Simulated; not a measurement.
# TiO2, relaxed

The start is TiO2, a distorted cell. Where does it settle when we relax cell and atoms, and what is it like there?

All numbers below are computed with an electronic-structure code (DFT, r2SCAN, collinear spin, plane waves, PAW).

### Step 1. Geometry

Cell: a = 5.436 Å, b = 5.452 Å, c = 5.384 Å, α = 139.39°, β = 140.43°, γ = 56.90°. First neighbours, in Å: Ti1: 6 O at 1.67 to 1.99; Ti2: 6 O at 1.67 to 2.08; O3: 3 Ti at 1.79 to 1.94; O4: 3 Ti at 1.89 to 1.97; O5: 3 Ti at 1.67 to 1.99; O6: 3 Ti at 1.67 to 2.08.

The coordinates stand in the input below.

It starts from an earlier solution of the starting cell (checkpoint.read).

### Step 2. The walk to rest

input.yaml

```yaml
crystal:
  lattice:
    - [-1.78777687, 1.86863831, 4.78146718]
    - [1.92815204, -1.74962252, 4.78995702]
    - [1.83219723, 1.79404288, -4.73416122]
  atoms:
    - { symbol: Ti, position: [0.99982601, 0.00220881, 0.01103794], spin: 1.0 }
    - { symbol: Ti, position: [0.73876171, 0.23284559, 0.48909131], spin: 1.0 }
    - { symbol: O, position: [0.18993838, 0.18101693, 0.00622509], spin: 0.0 }
    - { symbol: O, position: [0.96744263, 0.45013105, 0.54196432], spin: 0.0 }
    - { symbol: O, position: [0.57726648, 0.05511973, 0.49789395], spin: 0.0 }
    - { symbol: O, position: [0.82231938, 0.8203227, 0.00101372], spin: 0.0 }
kpoints:
  mp_grid: { grid: [5, 5, 7], shift: [0.0, 0.0, 0.5] }
magnetization:
  spin_polarized: true
scf:
  occupations: { method: fermi_dirac, width: 0.1077 }
  lower_state_search: "off"
hamiltonian:
  pseudopotentials: { kind: paw }
  xc: r2scan
basis:
  ecutwfc: 500
  fft_grid_basis: typed
relax:
  max_steps: 60
  cell: { p_target: 0.0 }
output:
  forces: true
  stress: true
  eigenvalues: true
  populations: true
  elf: true
  write_potential: true
  volumetric_format: npy
  dos:
    e_range: [-12, 8]
    de: 0.05
    projected: { site_lists: { O: [O], Ti: [Ti] } }
  bader: false
checkpoint:
  read: saved_state
```

Launch:

```
> dft run input.yaml --threads 2 --pin off --max-ram 4096MiB --backend cpu --events-out ev --progress --plain --runs-dir out
```

**Question.** What will these runs give? Wanted: moves; energy gained; largest move; cell; volume; pressure at the end; gap; least direct gap; moments.

As calculated:

| quantity | value |
| --- | --- |
| moves | 6 |
| energy gained | 545.4 meV/atom |
| largest move | 0.28 Å (O6) |
| space group (0.01 Å), before / after | P1 / I4_1/amd |
| cell | a = 5.486 Å, b = 5.486 Å, c = 5.486 Å, α = 139.72°, β = 139.72°, γ = 58.28° |
| volume | 11.40 Å³/atom (+3.8 %) |
| pressure at the end | 0.00 GPa |
| formation energy (elements from separate runs) | -3.33 eV/atom |
| gap (mesh) | 2.65 eV, indirect |
| least direct gap | 2.89 eV |
| moments | none |

The volume grew by 3.8 %, and the largest move of an atom is 0.28 Å apart from the change of the cell; the energy fell by 545.4 meV per atom. Within 0.01 Å the space group went from P1 to I4_1/amd. It is gapped: 2.65 eV, with the least direct gap at 2.89 eV; within 0.7 eV of the edges the states project mainly on O p (95 %) below and Ti d (93 %) above. No moment forms. Set against separate runs on the elements (Ti hcp, O2 molecule), it forms at -3.33 eV per atom, a bound cell by that test.

Measured lattice constant a of TiO2: 3.7842 Å (a printed reference work, textbook). This calculation gives 3.778 Å (-0.2 %). The calculation has no thermal expansion or zero-point motion, which count for tenths of a per cent.

**Sources of the measured values.**

**Q: What are the cell and the bond lengths?**

A: Anatase is tetragonal, space group I4₁/amd, with compiled cell edges a = 3.7842 Å and c = 9.5146 Å [6]. A compiled EXAFS result, taken at the Ti K edge, puts the six nearest oxygens at an average of 1.97 Å from titanium [7]; the shell in fact consists of four shorter and two slightly longer bonds. The handbook density of 3.84 g/cm³ [8] is a little over 1% below what this cell implies for stoichiometric TiO₂. The density therefore suits a rough check only.

**Q: Where does direct optical absorption set in?**

A: Ellipsometry at 20 K on an undoped single crystal shows a sharp peak at 3.79 eV for light polarized perpendicular to c, with an Urbach tail below it, and a broader feature at 4.61 eV [5]. For light polarized along c the peak is at 4.13 eV [5]. The 3.79 and 4.13 eV peaks stay in place in a crystal n-doped to 2 × 10¹⁹ cm⁻³ [5]. The source reports strongly bound excitons in anatase [5], so the 3.79 eV peak is not the direct quasiparticle gap, which lies higher by roughly 0.2 eV. The smallest gap is indirect and lies below the peak.

**Q: Where are the Raman lines?**

A: In a commercial powder with crystallites of about 200 nm, excited at 514.5 nm, the Eg modes are at 143.0 (at 298 K), 197.8 and 638.4 cm⁻¹, and the lower B1g mode is at 394.8 cm⁻¹, all at room temperature and within ±0.6 cm⁻¹ [2]. A single position, 516.1 cm⁻¹, is given for both A1g and the upper B1g mode [2], so it cannot test the splitting between them.

**Q: How do the infrared modes respond to strain?**

A: Single-crystal values quoted from earlier work put the two transverse Eu modes at 262.0 and 435 cm⁻¹, and the A2u mode at 367 cm⁻¹ [9]. Epitaxial films on (110) NdGaO₃, stretched in the plane and compressed along c, have lower Eu frequencies at room temperature. In a 20 nm film strained by 1.67% along a and 1.44% along b, the lower mode is at 242.7 or 244.6 cm⁻¹, depending on polarization, and the upper one at 425.8 or 424.9 cm⁻¹ [9]. In films of 80 and 100 nm, with strains of 0.8% or less, the lower mode lies between 252.8 and 257.3 cm⁻¹ [9]. The source regards the shifts in these two films as equal within error, and argues from the small Eu shifts that a dramatic softening of the A2u mode is unlikely [9].

**Q: What is its thermochemistry at room temperature?**

A: Compiled values give an enthalpy of formation from the elements of −224.6 kcal/mol at 298.15 K [1], a standard entropy of 49.9 J/(mol K) at 298 K [3] and a heat capacity Cp of 55.3 J/(mol K) at 298.15 K [4]. The enthalpy is too coarse a test for the energy difference between anatase and rutile, which is only a few kJ/mol.

Sources

[1] a printed reference work, on thermochemical properties of inorganic elements and compounds
[2] "Contactless Temperature Sensing at the Microscale Based on Titanium Dioxide Raman Thermometry" (2021, doi:10.3390/bios11040102)
[3] a printed reference work, on thermochemistry of titanium hydride, halides, oxides, carbide, nitride
[4] a printed reference work, on heat capacities of inorganic compounds
[5] "Strongly bound excitons in anatase TiO2 single crystals and nanoparticles" (2016, arXiv:1601.01244)
[6] a printed reference work, on octahedral connectivity and titanium dioxide polymorph structures
[7] a printed reference work, on structure of silica sonogels and aerogels
[8] a printed reference work, on physical properties and thermochemistry of common oxides
[9] "No clear evidence of ferroelectric order in tensile-strained anatase-TiO2 thin films grown on (110) NdGaO3 substrates" (2016, arXiv:1602.02571)

From a printed reference work, textbook, for a bulk crystal of TiO2: lattice constant a 3.7842 Å.

Run time: the run behind this (6 atoms in its input) took 18 min of wall time on 2 threads of Arm Neoverse V1. The host was shared, so the time is rough. The program was a development build.
